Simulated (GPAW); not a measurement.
# ZrO2 (P4_2/mnm) in GPAW: phonons with r2SCAN

Aim: the phonons of ZrO2 with r2SCAN.

Program: GPAW 26.7.0. These are calculated values, not measurements. Logs are shortened: lines on timing, memory, paths and dates and some standing lists are left out, and cuts for length are marked. The log counts tension as positive stress, the text compression.

### 1 The crystal as given

It takes space group P4_2/mnm (No. 136, tetragonal). Conventional cell: a = 4.868 Å, b = 4.868 Å, c = 3.259 Å, α = 90.00°, β = 90.00°, γ = 90.00°. Zr (site symmetry mmm) has 6 O at 2.10 to 2.11 Å as nearest neighbours. Around O (site symmetry m2m) lie 3 Zr at 2.10 to 2.11 Å.

Measurements of this composition are mostly on another form, of space group No. 14.

### 2 Phonons, r2SCAN

Input file run.py:

```python
import json
import numpy as np
from ase import Atoms
from ase.constraints import FixSymmetry
from ase.filters import FrechetCellFilter
from ase.io import write
from ase.optimize import BFGS
from phonopy import Phonopy
from phonopy.structure.atoms import PhonopyAtoms
from gpaw import GPAW, PW

atoms = Atoms(['Zr', 'Zr', 'O', 'O', 'O', 'O'],
              cell=[[4.8677074977, 0.0, 0.0],
                    [0.0, 4.8677074977, 0.0],
                    [0.0, 0.0, 3.2587998175]],
              scaled_positions=[[0.5, 0.5, 0.5],
                                [0.0, 0.0, 0.0],
                                [0.30559733, 0.69440267, 0.0],
                                [0.80559733, 0.80559733, 0.5],
                                [0.19440267, 0.19440267, 0.5],
                                [0.69440267, 0.30559733, 0.0]],
              pbc=True)

calc = GPAW(mode=PW(800),
            xc='MGGA_X_R2SCAN+MGGA_C_R2SCAN',
            kpts={'size': (4, 4, 5), 'gamma': True},
            occupations={'name': 'fermi-dirac', 'width': 0.05},
            nbands=43,
            convergence={'density': 1e-06, 'eigenstates': 1e-09},
            maxiter=150,
            txt='gpaw.txt')
atoms.calc = calc
atoms.set_constraint(FixSymmetry(atoms))
BFGS(FrechetCellFilter(atoms), trajectory='relax.traj', logfile='-').run(fmax=0.005, steps=40)
atoms.set_constraint()
energy = atoms.get_potential_energy()
forces = atoms.get_forces()
stress = atoms.get_stress()
calc.write('gs.gpw')
write('result.traj', atoms)
print('Cell:', atoms.cell.cellpar().round(4))
print(atoms.get_scaled_positions().round(5))

def force_constants(scale):
    unit = PhonopyAtoms(symbols=atoms.get_chemical_symbols(), cell=atoms.cell[:] * scale**(1 / 3),
                        scaled_positions=atoms.get_scaled_positions())
    ph = Phonopy(unit, supercell_matrix=np.diag([1, 1, 1]), primitive_matrix=np.eye(3), symprec=1e-4)
    ph.generate_displacements(distance=0.01)
    forces = []
    for i, sc in enumerate(ph.supercells_with_displacements):
        a = Atoms(sc.symbols, cell=sc.cell, scaled_positions=sc.scaled_positions, pbc=True)
        c = GPAW(mode=PW(680),
                 xc='MGGA_X_R2SCAN+MGGA_C_R2SCAN',
                 kpts={'size': (4, 4, 5), 'gamma': True},
                 occupations={'name': 'fermi-dirac', 'width': 0.05},
                 nbands=43,
                 convergence={'density': 1e-06, 'eigenstates': 1e-09},
                 maxiter=150,
                 txt=f'disp-{scale:.3f}-{i:02d}.txt')
        a.calc = c
        f = a.get_forces()
        forces.append(f - f.mean(axis=0))
        print(f'displacement {i}: drift', f.mean(axis=0).round(5), flush=True)
    ph.forces = forces
    ph.produce_force_constants()
    ph.symmetrize_force_constants()
    return ph

qpoints = [[0.0, 0.0, 0.0]]
results = {}
for scale in [1.0]:
    ph = force_constants(scale)
    ph.run_qpoints(qpoints)
    nu = ph.qpoints.frequencies * 33.35641  # THz to cm^-1
    results[f'{scale:.3f}'] = nu.tolist()
    for qp, f in zip(qpoints, nu):
        print(scale, np.round(qp, 4), f.round(2))
json.dump(results, open('phonons.json', 'w'))
```

Potentials or basis: GPAW PAW data sets (gpaw-data 1.2.1), pw.

The run is started by

```
OMP_NUM_THREADS=1 python run.py
```

gpaw.txt:

```text
__  _  _
 | _ |_)|_||  |
 |__||  | ||/\| - 26.7.0

Input parameters:
  mode=PW(ecut=800.0),
  convergence={'density': 1e-06, 'eigenstates': 1e-09},
  kpts=MonkhorstPack(size=(4, 4, 5), gamma=True),
  maxiter=150,
  nbands=43,
  occupations=Occupations(name='fermi-dirac', width=0.05),
  xc=XC(name='MGGA_X_R2SCAN+MGGA_C_R2SCAN')

Diagonalizing LCAO Hamiltonian
Converting LCAO to pw mode
    .-----------.
   /|           |
  / |           |
 *  |    Zr  O  |
 |  O-----------.
 | /   O       /
 |/       O   /
 Zr----------*

Atoms  # Å, Bohr magnetons
|   | symbol |        x |        y |        z |    initial magnetic moments |
|---|--------|----------|----------|----------|-----------------------------|
| 0 |     Zr | 2.433854 | 2.433854 | 1.629400 | ( 0.0000,  0.0000,  0.0000) |
| 1 |     Zr | 0.000000 | 0.000000 | 0.000000 | ( 0.0000,  0.0000,  0.0000) |
| 2 |      O | 1.487558 | 3.380149 | 0.000000 | ( 0.0000,  0.0000,  0.0000) |
| 3 |      O | 3.921412 | 3.921412 | 1.629400 | ( 0.0000,  0.0000,  0.0000) |
| 4 |      O | 0.946295 | 0.946295 | 1.629400 | ( 0.0000,  0.0000,  0.0000) |
| 5 |      O | 3.380149 | 1.487558 | 0.000000 | ( 0.0000,  0.0000,  0.0000) |
[... 211 lines left out ...]
Gap: 4.111 eV
Transition (v -> c):
  (s=0, k=0, n=23, [0.00, 0.00, 0.00]) -> (s=0, k=0, n=24, [0.00, 0.00, 0.00])
No difference between direct/indirect transitions

Stress tensor  # eV/Ang^3
|         x |         y |        z |
|-----------|-----------|----------|
|  0.008206 | -0.000000 | 0.000000 |
| -0.000000 |  0.008206 | 0.000000 |
|  0.000000 |  0.000000 | 0.012189 |

Forces  # eV/Ang
|        x |        y |       z |
|----------|----------|---------|
|  0.00000 |  0.00000 | 0.00000 |  # Zr   0
|  0.00000 | -0.00000 | 0.00000 |  # Zr   1
|  0.03200 | -0.03200 | 0.00000 |  # O    2
|  0.03203 |  0.03203 | 0.00000 |  # O    3
| -0.03203 | -0.03203 | 0.00000 |  # O    4
| -0.03200 |  0.03200 | 0.00000 |  # O    5

Interpolating wave functions to new cell
    .-----------.
   /|           |
  / |           |
 *  |    Zr  O  |
 |  O-----------.
 | /   O       /
 |/       O   /
 Zr----------*

Atoms  # Å, Bohr magnetons
|   | symbol |        x |        y |        z |    initial magnetic moments |
|---|--------|----------|----------|----------|-----------------------------|
[... 418 lines left out ...]
|iter:   5| |  -84.419264c| -3.91 | -2.72 |
|iter:   6| |  -84.419324c| -5.58 | -3.34 |
|iter:   7| |  -84.419446c| -5.76 | -3.42 |
|iter:   8| |  -84.419445c| -7.21 | -4.09 |
|iter:   9| |  -84.419445c| -8.02 | -4.19 |
|iter:  10| |  -84.419445c| -7.98 | -4.29 |
|iter:  11| |  -84.419444c| -8.54 | -4.44 |
|iter:  12| |  -84.419444c| -7.59 | -4.60 |
|iter:  13| |  -84.419444c| -9.34c| -5.35 |
|iter:  14| |  -84.419444c|-10.36c| -5.61 |
|iter:  15| |  -84.419444c|-10.41c| -6.18c|

Converged in 15 steps
Energy contributions relative to reference atoms: (reference = -203950.551675)

Energy contributions:
  Kinetic:          45.097698
  Coulomb:         -54.213146
  Zero:              0.947061
  External:          0.000000
  Xc:              -76.251058
  Entropy:          -0.000000
  Spinorbit:         0.000000
  ----------------------------
  Free energy:     -84.419444
  Extrapolated:    -84.419444
[... 58 lines left out ...]
Atoms  # Å, Bohr magnetons
|   | symbol |        x |        y |         z |    initial magnetic moments |
|---|--------|----------|----------|-----------|-----------------------------|
| 0 |     Zr | 2.429704 | 2.429704 |  1.625403 | ( 0.0000,  0.0000,  0.0000) |
| 1 |     Zr | 0.000000 | 0.000000 |  0.000000 | ( 0.0000,  0.0000,  0.0000) |
| 2 |      O | 1.487011 | 3.372398 | -0.000000 | ( 0.0000,  0.0000,  0.0000) |
| 3 |      O | 3.916716 | 3.916716 |  1.625403 | ( 0.0000,  0.0000,  0.0000) |
| 4 |      O | 0.942693 | 0.942693 |  1.625403 | ( 0.0000,  0.0000,  0.0000) |
| 5 |      O | 3.372398 | 1.487011 |  0.000000 | ( 0.0000,  0.0000,  0.0000) |

Unit cell  # Å
| periodic |         x |         y |         z |  lengths |    angles |
|----------|-----------|-----------|-----------|----------|-----------|
|      yes |  4.859409 | -0.000000 | -0.000000 | 4.859409 | 90.000000 |
|      yes | -0.000000 |  4.859409 |  0.000000 | 4.859409 | 90.000000 |
|      yes | -0.000000 |  0.000000 |  3.250807 | 3.250807 | 90.000000 |

Number of symmetries: 8
Symmetry operations  # r_c * U_cc + t_c -> r_c
|   | kind |            matrix            |
|---|------|------------------------------|
| 0 |  E   |  1, 0, 0,  0, 1, 0,  0, 0, 1 |
| 1 |  σ   |  1, 0, 0,  0, 1, 0,  0, 0,-1 |
| 2 |  σ   |  0, 1, 0,  1, 0, 0,  0, 0, 1 |
| 3 |  C2  |  0, 1, 0,  1, 0, 0,  0, 0,-1 |
| 4 |  σ   |  0,-1, 0, -1, 0, 0,  0, 0, 1 |
| 5 |  C2  |  0,-1, 0, -1, 0, 0,  0, 0,-1 |
| 6 |  C2  | -1, 0, 0,  0,-1, 0,  0, 0, 1 |
| 7 |  i   | -1, 0, 0,  0,-1, 0,  0, 0,-1 |
[... 223 lines left out ...]
Atoms  # Å, Bohr magnetons
|   | symbol |        x |        y |         z |    initial magnetic moments |
|---|--------|----------|----------|-----------|-----------------------------|
| 0 |     Zr | 2.428959 | 2.428959 |  1.624898 | ( 0.0000,  0.0000,  0.0000) |
| 1 |     Zr | 0.000000 | 0.000000 |  0.000000 | ( 0.0000,  0.0000,  0.0000) |
| 2 |      O | 1.485350 | 3.372569 | -0.000000 | ( 0.0000,  0.0000,  0.0000) |
| 3 |      O | 3.914309 | 3.914309 |  1.624898 | ( 0.0000,  0.0000,  0.0000) |
| 4 |      O | 0.943610 | 0.943610 |  1.624898 | ( 0.0000,  0.0000,  0.0000) |
| 5 |      O | 3.372569 | 1.485350 | -0.000000 | ( 0.0000,  0.0000,  0.0000) |

Unit cell  # Å
| periodic |         x |         y |         z |  lengths |    angles |
|----------|-----------|-----------|-----------|----------|-----------|
|      yes |  4.857918 | -0.000000 | -0.000000 | 4.857918 | 90.000000 |
|      yes | -0.000000 |  4.857918 | -0.000000 | 4.857918 | 90.000000 |
|      yes | -0.000000 | -0.000000 |  3.249796 | 3.249796 | 90.000000 |

Number of symmetries: 8
Symmetry operations  # r_c * U_cc + t_c -> r_c
|   | kind |            matrix            |
|---|------|------------------------------|
| 0 |  E   |  1, 0, 0,  0, 1, 0,  0, 0, 1 |
| 1 |  σ   |  1, 0, 0,  0, 1, 0,  0, 0,-1 |
| 2 |  σ   |  0, 1, 0,  1, 0, 0,  0, 0, 1 |
| 3 |  C2  |  0, 1, 0,  1, 0, 0,  0, 0,-1 |
| 4 |  σ   |  0,-1, 0, -1, 0, 0,  0, 0, 1 |
| 5 |  C2  |  0,-1, 0, -1, 0, 0,  0, 0,-1 |
| 6 |  C2  | -1, 0, 0,  0,-1, 0,  0, 0, 1 |
| 7 |  i   | -1, 0, 0,  0,-1, 0,  0, 0,-1 |
[... 194 lines left out ...]
Gap: 4.144 eV
Transition (v -> c):
  (s=0, k=0, n=23, [0.00, 0.00, 0.00]) -> (s=0, k=0, n=24, [0.00, 0.00, 0.00])
No difference between direct/indirect transitions

Stress tensor  # eV/Ang^3
|         x |         y |         z |
|-----------|-----------|-----------|
|  0.000103 | -0.000000 |  0.000000 |
| -0.000000 |  0.000103 |  0.000000 |
|  0.000000 |  0.000000 | -0.000229 |

Forces  # eV/Ang
|        x |        y |       z |
|----------|----------|---------|
| -0.00000 |  0.00000 | 0.00000 |  # Zr   0
|  0.00000 |  0.00000 | 0.00000 |  # Zr   1
| -0.00012 |  0.00012 | 0.00000 |  # O    2
| -0.00012 | -0.00012 | 0.00000 |  # O    3
|  0.00012 |  0.00012 | 0.00000 |  # O    4
|  0.00012 | -0.00012 | 0.00000 |  # O    5

# Writing to gs.gpw (mode='')
```

It took 27 min on 1 thread of Arm Neoverse V2, shared host; peak memory 1.2 GiB.

Results:

| Quantity | Value |
| --- | --- |
| Free energy | -84.4196 eV |
| Relaxed volume | 12.78 Å³/atom |
| Relaxed cell | a = 4.858 Å, b = 4.858 Å, c = 3.250 Å, α = 90.00°, β = 90.00°, γ = 90.00° |
| Space group after relaxing (to 0.05 Å) | P4_2/mnm (No. 136) |
| Pressure after relaxing | 0.0 GPa |
| Band gap on the k mesh | 4.14 eV, direct |
| Highest phonon frequency at Γ, LO-TO splitting left out | 774 cm⁻¹ |

Final structure:
```yaml
crystal:
  lattice:
    - [4.85792, 0.00000, 0.00000]
    - [0.00000, 4.85792, 0.00000]
    - [0.00000, 0.00000, 3.24980]
  atoms:
    - { symbol: Zr, position: [0.50000, 0.50000, 0.50000] }
    - { symbol: Zr, position: [0.00000, 0.00000, 0.00000] }
    - { symbol: O, position: [0.30576, 0.69424, 0.00000] }
    - { symbol: O, position: [0.80576, 0.80576, 0.50000] }
    - { symbol: O, position: [0.19424, 0.19424, 0.50000] }
    - { symbol: O, position: [0.69424, 0.30576, 0.00000] }
```

Phonon frequencies in cm⁻¹ (negative: imaginary):
| q point | frequencies |
| --- | --- |
| (0.000, 0.000, 0.000) | 0 0 0 109 120 196 196 248 285 285 382 391 423 423 455 455 590 774 |

Caveat: the k mesh is coarse; the cutoff is short for stress and forces, so pressures can be off by a GPa or more; the LO-TO splitting is left out; the PAW data sets were made with another functional, which shifts forces and pressure a little; an odd mesh through Γ misses points on the zone boundary, where band edges often lie.
